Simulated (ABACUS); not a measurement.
# CdSe (Cadmoselite) (P6_3mc) in ABACUS: notebook

One crystal, CdSe (Cadmoselite), is run at these levels: PBE; tasks: equation of state.

All numbers are computed with ABACUS 3.10.1; they aren't measurements. Logs are shortened: lines on timing, memory, paths and dates and some standing lists are left out, and cuts for length are marked.

**1. The crystal as given**

The structure is hexagonal, space group P6_3mc (No. 186). Conventional cell: a = 4.300 Å, b = 4.300 Å, c = 7.020 Å, α = 90.00°, β = 90.00°, γ = 120.00°. Cd (site symmetry 3m) has 4 Se at 2.61 to 2.70 Å as nearest neighbours. Se (site symmetry 3m) has 4 Cd at 2.61 to 2.70 Å as nearest neighbours.

**2. Equation of state, PBE, 26.42 Å³/atom (volume scaled by 0.94)**

run_abacus.py reads:

```python
"""ABACUS run from a structure file: ASE reads it, the script writes STRU, KPT and INPUT."""
import re
import subprocess
from ase.io import read
from ase.units import Bohr

atoms = read("POSCAR")
atoms = atoms[(-atoms.numbers).argsort(kind="stable")]  # ABACUS lists atoms element by element
pseudo = {'Cd': 'Cd.upf', 'Se': 'Se.upf'}
orbital = {'Cd': 'Cd_confined-atom_7au_3s2p2d1f.orb', 'Se': 'Se_confined-atom_7au_2s2p2d.orb'}
magmoms = None
kmesh = [5, 5, 3]
params = {
    'suffix': 'CdSe',
    'calculation': 'scf',
    'basis_type': 'lcao',
    'pseudo_dir': './',
    'orbital_dir': './',
    'symmetry': 1,
    'dft_functional': 'pbe',
    'ecutwfc': 103,
    'pseudo_rcut': 7,
    'nspin': 1,
    'nbands': 44,
    'ks_solver': 'genelpa',
    'smearing_method': 'fd',
    'smearing_sigma': 0.00367493,
    'scf_thr': 1e-07,
    'scf_nmax': 100,
    'mixing_type': 'broyden',
    'mixing_beta': 0.7,
    'cal_force': 1,
    'cal_stress': 1,
    'out_mul': 1,
}

symbols = atoms.get_chemical_symbols()
elements = list(dict.fromkeys(symbols))
lines = ["ATOMIC_SPECIES"] + [f"{e} {atoms.get_masses()[symbols.index(e)]:.4f} {pseudo[e]}" for e in elements]
if orbital:
    lines += ["", "NUMERICAL_ORBITAL"] + [orbital[e] for e in elements]
lines += ["", "LATTICE_CONSTANT", f"{1 / Bohr:.10f}", "", "LATTICE_VECTORS"]
lines += [" ".join(f"{x:.10f}" for x in v) for v in atoms.cell]
lines += ["", "ATOMIC_POSITIONS", "Direct"]
for e in elements:
    lines += ["", e, "0.0", str(symbols.count(e))]
    for i, p in enumerate(atoms.get_scaled_positions(wrap=False)):
        if symbols[i] == e:
            mag = "" if magmoms is None else " mag " + " ".join(str(x) for x in (magmoms[i] if isinstance(magmoms[i], list) else [magmoms[i]]))
            lines.append(" ".join(f"{x:.10f}" for x in p) + " 1 1 1" + mag)
open("STRU", "w").write("\n".join(lines) + "\n")
open("KPT", "w").write("K_POINTS\n0\nGamma\n%d %d %d 0 0 0\n" % tuple(kmesh))
open("INPUT", "w").write("INPUT_PARAMETERS\n" + "".join(f"{k:<20s}{v}\n" for k, v in params.items()))

done = subprocess.run(['mpirun', '-np', '4', 'abacus'])
if done.returncode:
    raise SystemExit(done.returncode)
log = open("OUT.CdSe/running_scf.log").read()
print("final energy (eV):", re.findall(r"FINAL_ETOT_IS (\S+)", log))
```

POSCAR reads:

```
CdSe
1.0
    4.2122202675      0.0000000000      0.0000000000
   -2.1061101337      3.6478897580      0.0000000000
    0.0000000000      0.0000000000      6.8766944832
Cd Se
2 2
Direct
    0.6666666667      0.3333333333      0.5000000000
    0.3333333333      0.6666666667      0.0000000000
    0.6666666667      0.3333333333      0.8850000000
    0.3333333333      0.6666666667      0.3850000000
```

Potentials or basis: PseudoDojo NC SR 0.4.1 PBE standard, DZP LCAO (the cutoffs set its grid).

Command:

```
$ OMP_NUM_THREADS=1 python run_abacus.py > log
```

running log:

```text
ABACUS v3.10.1

               Atomic-orbital Based Ab-initio Computation at UStc

 ------------------------------------------------------------------------------------

 READING GENERAL INFORMATION
                           global_out_dir = OUT.CdSe/
                           global_in_card = INPUT
                               pseudo_dir = ./
                              orbital_dir = ./
                                    DSIZE = 4
                                    GSIZE = 1

 READING UNITCELL INFORMATION
                                    ntype = 2
                  lattice constant (Bohr) = 1.88973
              lattice constant (Angstrom) = 1

 READING ATOM TYPE 1
                               atom label = Cd
                      L=0, number of zeta = 3
                      L=1, number of zeta = 2
                      L=2, number of zeta = 2
                      L=3, number of zeta = 1
             number of atom for this type = 2

 READING ATOM TYPE 2
                               atom label = Se
                      L=0, number of zeta = 2
                      L=1, number of zeta = 2
                      L=2, number of zeta = 2
             number of atom for this type = 2

                        TOTAL ATOM NUMBER = 4
DIRECT COORDINATES
    atom                   x                   y                   z     mag                  vx                  vy                  vz
taud_Cd1            0.6666666667        0.3333333333        0.5000000000  0.0000        0.0000000000        0.0000000000        0.0000000000
taud_Cd2            0.3333333333        0.6666666667        0.0000000000  0.0000        0.0000000000        0.0000000000        0.0000000000
taud_Se1            0.6666666667        0.3333333333        0.8850000000  0.0000        0.0000000000        0.0000000000        0.0000000000
taud_Se2            0.3333333333        0.6666666667        0.3850000000  0.0000        0.0000000000        0.0000000000        0.0000000000

                          Volume (Bohr^3) = 713.065
                             Volume (A^3) = 105.665

 Lattice vectors: (Cartesian coordinate: in unit of a_0)
             +4.21222                  +0                  +0
             -2.10611            +3.64789                  +0
                   +0                  +0            +6.87669
 Reciprocal vectors: (Cartesian coordinate: in unit of 2 pi/a_0)
            +0.237404           +0.137066                  -0
                   -0           +0.274131                  -0
                   +0                  -0           +0.145419
 The esolver type has been set to : ksdft_lcao

                PAO radial cut off (Bohr) = 7

 Read in pseudopotential file is Cd.upf
                     pseudopotential type = NC
          exchange-correlation functional = PBE
                 nonlocal core correction = 1
                        valence electrons = 20
                                     lmax = 2
                           number of zeta = 4
                     number of projectors = 6
                           L of projector = 0
[... 5 lines left out ...]
                PAO radial cut off (Bohr) = 7

 Read in pseudopotential file is Se.upf
                     pseudopotential type = NC
          exchange-correlation functional = PBE
                 nonlocal core correction = 1
                        valence electrons = 16
                                     lmax = 2
                           number of zeta = 3
                     number of projectors = 6
                           L of projector = 0
                           L of projector = 0
                           L of projector = 1
                           L of projector = 1
                           L of projector = 2
                           L of projector = 2
     initial pseudo atomic orbital number = 38

 SETUP THE ELECTRONS NUMBER
            electron number of element Cd = 20
      total electron number of element Cd = 40
            electron number of element Se = 16
      total electron number of element Se = 32
            AUTOSET number of electrons:  = 72
                           occupied bands = 36
                                   NLOCAL = 88
                                   NBANDS = 44
                                   NBANDS = 44
                                   NLOCAL = 88

%%%%%%%%%%%%%%%%%%%%%%%%%%%%%%%%%%%%%%%%%%%%%%%%%%%%%%%%%%%%%%%%%%%%%%%%%%%%%%%%%%%%%%%%%%%%%%%%%%%%%%%%%%
 Warning: the number of valence electrons in pseudopotential > 12 for Cd: [Kr] 4d10 5s2
 Warning: the number of valence electrons in pseudopotential > 6 for Se: [Ar] 3d10 4s2 4p4
 Pseudopotentials with additional electrons can yield (more) accurate outcomes, but may be less efficient.
 If you're confident that your chosen pseudopotential is appropriate, you can safely ignore this warning.
%%%%%%%%%%%%%%%%%%%%%%%%%%%%%%%%%%%%%%%%%%%%%%%%%%%%%%%%%%%%%%%%%%%%%%%%%%%%%%%%%%%%%%%%%%%%%%%%%%%%%%%%%%

[... 91 lines left out ...]
                       right hand lattice = 1
                        ROTATION MATRICES = 24
                               nkstot_ibz = 10
K-POINTS REDUCTION ACCORDING TO SYMMETRY
     IBZ    DIRECT_X    DIRECT_Y    DIRECT_Z  WEIGHT  ibz2bz
       1  0.00000000  0.00000000  0.00000000  0.0133       0
       2 -0.20000000  0.20000000  0.00000000  0.0800       1
       3 -0.40000000  0.40000000  0.00000000  0.0800       2
       4 -0.20000000  0.40000000  0.00000000  0.0800       6
       5  0.40000000  0.40000000  0.00000000  0.0800       7
       6  0.00000000  0.00000000  0.33333333  0.0267      25
       7 -0.20000000  0.20000000  0.33333333  0.1600      26
       8 -0.40000000  0.40000000  0.33333333  0.1600      27
       9 -0.20000000  0.40000000  0.33333333  0.1600      31
      10  0.40000000  0.40000000  0.33333333  0.1600      32

                               nkstot now = 10
[... K-POINTS DIRECT COORDINATES: 10 rows ...]

           k-point number in this process = 10
       minimum distributed K point number = 10
[... stars of the k points ...]

[... K-POINTS CARTESIAN COORDINATES: 10 rows ...]

[... K-POINTS DIRECT COORDINATES: 10 rows ...]

 SETUP PLANE WAVES FOR WAVE FUNCTIONS
     energy cutoff for wavefunc (unit:Ry) = 103
              fft grid for wave functions = [ 54, 54, 90 ]
                    number of plane waves = 15267
                         number of sticks = 511

 PARALLEL PW FOR WAVE FUNCTIONS
     PROC   COLUMNS(POT)             PW
        1            127           3815
        2            127           3815
        3            128           3818
        4            129           3819
 --------------- sum -------------------
        4            511          15267

 SET NONLOCAL PSEUDOPOTENTIAL PROJECTORS
 SET NONLOCAL PSEUDOPOTENTIAL PROJECTORS
 max number of nonlocal projetors among all species is 6

 -------------------------------------------
 SELF-CONSISTENT
 -------------------------------------------

 SETUP SEARCHING RADIUS FOR PROGRAM TO SEARCH ADJACENT ATOMS
                  longest orb rcut (Bohr) = 7
   longest nonlocal projector rcut (Bohr) = 1.94
                     search radius (Bohr) = 17.9
              searching radius is (Bohr)) = 17.9
         searching radius unit is (Bohr)) = 1.89
                         PeriodicBoundary = 1
                        Radius(unit:lat0) = 9.46
                                   glayer = [ 4, 4, 3 ]
                             glayer_minus = [ 3, 3, 2 ]

Find the coordinate range of the input atom(unit:lat0).
                                  min_tau = [ -19, -9.73, -13.8 ]
                                  max_tau = [ 21.1, 13.4, 19.8 ]
                                BoxNumber = [ 7, 7, 5 ]

 SETUP EXTENDED REAL SPACE GRID FOR GRID INTEGRATION
                          real space grid = [ 54, 54, 90 ]
                 big cell numbers in grid = [ 18, 18, 30 ]
             meshcell numbers in big cell = [ 3, 3, 3 ]
                        extended fft grid = [ 19, 19, 17 ]
                dimension of extened grid = [ 57, 57, 65 ]
                            UnitCellTotal = 75
              Atom number in sub-FFT-grid = 4
    Local orbitals number in sub-FFT-grid = 88
                                ParaV.nnr = 43476
                                 init_chg = atomic

 LCAO ALGORITHM --------------- ION=   1  ELEC=   1--------------------------------

 Density error is 0.0331476926176
----------------------------------------------------------
     Energy           Rydberg                 eV
----------------------------------------------------------
 E_KohnSham     -1186.3628098398     -16141.2941091117
 E_Harris       -1186.9162402757     -16148.8239164861
 E_Fermi        0.6584633789         8.9588538773
----------------------------------------------------------
[... 80 lines left out ...]
 Density error is 4.77636895154e-08
----------------------------------------------------------
     Energy           Rydberg                 eV
----------------------------------------------------------
 E_KohnSham     -1186.4100152479     -16141.9363716382
 E_KS(sigma->0) -1186.4100151902     -16141.9363708531
 E_Harris       -1186.4100155308     -16141.9363754877
 E_band         -124.9244215317      -1699.6839521854
 E_one_elec     -763.6341644875      -10389.7758244993
 E_Hartree      395.6976797291       5383.7431296945
 E_xc           -193.9960958542      -2639.4522933713
 E_Ewald        -624.4774345199      -8496.4513818920
 E_entropy(-TS) -0.0000001154        -0.0000015701
 E_descf        0.0000000000         0.0000000000
 E_exx          0.0000000000         0.0000000000
 E_Fermi        0.6839525983         9.3056524988
----------------------------------------------------------

 charge density convergence is achieved
 final etot is -16141.936372 eV
 EFERMI = 9.3056524988 eV

 STATE ENERGY(eV) AND OCCUPATIONS    NSPIN == 1
 1/10 kpoint (Cartesian) = 0.0000 0.0000 0.0000 (3126 pws)
       1       -93.0405      0.0266667
       2       -93.0405      0.0266667
       3       -54.1100      0.0266667
       4       -54.1100      0.0266667
       5       -54.1099      0.0266667
       6       -54.1099      0.0266667
[... 266 lines left out ...]
      43        15.5021    8.04151e-56
      44        15.9082    2.38859e-59

[... levels at 4 further k points ...]

 correction force for each atom along direction 1 is -0.00453038
 correction force for each atom along direction 2 is 0.00286799
 correction force for each atom along direction 3 is 3.78947e-06
------------------------------------------------------------------------------------------
 TOTAL-FORCE (eV/Angstrom)
------------------------------------------------------------------------------------------
                       Cd1         0.0000000000         0.0000000000         0.4083019199
                       Cd2         0.0000000000         0.0000000000         0.4083019199
                       Se1         0.0000000000         0.0000000000        -0.4083019199
                       Se2         0.0000000000         0.0000000000        -0.4083019199
------------------------------------------------------------------------------------------

----------------------------------------------------------------
 TOTAL-STRESS (KBAR)
----------------------------------------------------------------
        91.7923435995        -0.0000000013         0.0000000000
        -0.0000000013        91.7923435990        -0.0000000000
         0.0000000000        -0.0000000000        57.7484581288
----------------------------------------------------------------
 TOTAL-PRESSURE: 80.444382 KBAR

 --------------------------------------------
 !FINAL_ETOT_IS -16141.9363716381994891 eV
 --------------------------------------------
```

It took 17 s on 4 MPI ranks of AMD EPYC (Zen 3), shared host; peak memory 0.48 GiB.

What came out:

- Free energy: -16141.9364 eV
- Pressure: 8.0 GPa
- Largest force: 0.408 eV/Å
- Band gap on the k mesh: 1.04 eV, direct
- Mulliken charges: Cd +0.31; Se -0.31 e

Caveat: the atomic orbitals were generated for these runs and aren't a published set; Mulliken charges move with the basis; the basis of atomic orbitals isn't converged, which shifts pressures, moduli and gaps.

**3. Equation of state, PBE, 27.54 Å³/atom (volume scaled by 0.98)**

run_abacus.py is that of step 2.

POSCAR reads:

```
CdSe
1.0
    4.2711400700      0.0000000000      0.0000000000
   -2.1355700350      3.6989158038      0.0000000000
    0.0000000000      0.0000000000      6.9728844864
Cd Se
2 2
Direct
    0.6666666667      0.3333333333      0.5000000000
    0.3333333333      0.6666666667      0.0000000000
    0.6666666667      0.3333333333      0.8850000000
    0.3333333333      0.6666666667      0.3850000000
```

Potentials or basis: PseudoDojo NC SR 0.4.1 PBE standard, DZP LCAO (the cutoffs set its grid).

Command:

```
$ OMP_NUM_THREADS=1 python run_abacus.py > log
```

Run time: 15 s. Hardware: 4 MPI ranks of AMD EPYC (Zen 3), shared host; peak memory 0.48 GiB.

It converged, with:

| Item | Value |
| --- | --- |
| Free energy | -16142.1176 eV |
| Pressure | 5.0 GPa |
| Largest force | 0.358 eV/Å |
| Band gap on the k mesh | 0.94 eV, direct |
| Mulliken charges | Cd +0.36; Se -0.36 e |

Caveat: the atomic orbitals were generated for these runs and aren't a published set; Mulliken charges move with the basis; the basis of atomic orbitals isn't converged, which shifts pressures, moduli and gaps.

**4. Equation of state, PBE, 28.66 Å³/atom (volume scaled by 1.02)**

run_abacus.py is that of step 3.

POSCAR reads:

```
CdSe
1.0
    4.3284776511      0.0000000000      0.0000000000
   -2.1642388256      3.7485716056      0.0000000000
    0.0000000000      0.0000000000      7.0664914211
Cd Se
2 2
Direct
    0.6666666667      0.3333333333      0.5000000000
    0.3333333333      0.6666666667      0.0000000000
    0.6666666667      0.3333333333      0.8850000000
    0.3333333333      0.6666666667      0.3850000000
```

Command:

```
$ OMP_NUM_THREADS=1 python run_abacus.py > log
```

It took 15 s on 4 MPI ranks of AMD EPYC (Zen 3), shared host; peak memory 0.48 GiB.

It converged, with:

```yaml
Free_energy: -16142.2214 eV
Pressure: 2.5 GPa
Largest_force: 0.314 eV/Å
Band_gap_on_the_k_mesh: 0.84 eV, direct
Mulliken_charges: Cd +0.40; Se -0.40 e
```

Caveat: the atomic orbitals were generated for these runs and aren't a published set; Mulliken charges move with the basis; the basis of atomic orbitals isn't converged, which shifts pressures, moduli and gaps.

**5. Equation of state, PBE, 29.79 Å³/atom (volume scaled by 1.06)**

run_abacus.py is that of step 4.

POSCAR reads:

```
CdSe
1.0
    4.3843351364      0.0000000000      0.0000000000
   -2.1921675682      3.7969456069      0.0000000000
    0.0000000000      0.0000000000      7.1576820134
Cd Se
2 2
Direct
    0.6666666667      0.3333333333      0.5000000000
    0.3333333333      0.6666666667      0.0000000000
    0.6666666667      0.3333333333      0.8850000000
    0.3333333333      0.6666666667      0.3850000000
```

Command:

```
$ OMP_NUM_THREADS=1 python run_abacus.py > log
```

Wall time 14 s (4 MPI ranks of AMD EPYC (Zen 3), shared host); peak memory 0.48 GiB.

It converged, with:

| Quantity | Value |
| --- | --- |
| Free energy | -16142.2620 eV |
| Pressure | 0.5 GPa |
| Largest force | 0.276 eV/Å |
| Band gap on the k mesh | 0.74 eV, direct |
| Mulliken charges | Cd +0.44; Se -0.44 e |

Caveat: the atomic orbitals were generated for these runs and aren't a published set; Mulliken charges move with the basis; the basis of atomic orbitals isn't converged, which shifts pressures, moduli and gaps.

**6. Equation of state, PBE**

Potentials or basis: PseudoDojo NC SR 0.4.1 PBE standard, DZP LCAO (the cutoffs set its grid).

This step only gathers the single runs of the series.

Results:

* Equilibrium volume: 30.09 Å³/atom (rough: see the caveat)
* Bulk modulus at fixed shape and positions: 46 GPa (rough)

Energy against volume, from the lowest point:
```tsv
volume (Å³/atom)	energy (meV/atom)
26.416	81.41
27.540	36.09
28.665	10.16
29.789	0.00
```

Caveat: the atomic orbitals were generated for these runs and aren't a published set; the minimum lies near or beyond the end of the volumes run; the cell was scaled at fixed shape and fractional positions, which overstates the stiffness of a crystal with free parameters, most of all of layers and chains; the basis of atomic orbitals isn't converged, which shifts pressures, moduli and gaps.
